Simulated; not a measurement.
Crystal: NaHF2.

```
Na F H
1.0
     1.73700    1.00286    4.58333
    -1.73700    1.00286    4.58333
     0.00000   -2.00571    4.58333
Na F H
1 2 1
Direct
  0.00000 0.00000 0.00000
  0.58240 0.58240 0.58240
  0.41760 0.41760 0.41760
  0.50000 0.50000 0.50000
```

Program: an electronic-structure code. Alike in all runs: task single point; level HSE06 form with a typed share of exact exchange; potentials or basis built-in PAW; no spin polarisation; cell as given; k mesh 5 × 5 × 5; cutoff (eV) 420; smearing fermi-dirac 0.05 eV; the mesh is coarse, so values aren't converged.

**Question.** Order these runs on this cell by their band gap on the k mesh, lowest first.
A. screening (1/Å) 0.15
B. screening (1/Å) 0.2
C. screening (1/Å) 0.3
D. screening (1/Å) 0.1

**Answer.** C (8.83 eV), B (9.13 eV), A (9.30 eV), D (9.48 eV).

Caveats: all runs use coarse meshes; odd divisions of the mesh miss points on the zone boundary, where band edges often lie, so the gap on the mesh can be too wide.

A k mesh can miss the band edges.

Time and hardware: 4 timed runs behind this (inputs of 4 atoms) took 13 to 14 s of wall time each, on 2 threads of Intel Xeon 6975P-C (Granite Rapids). The hosts were shared, so the times are rough. The program was a development build.
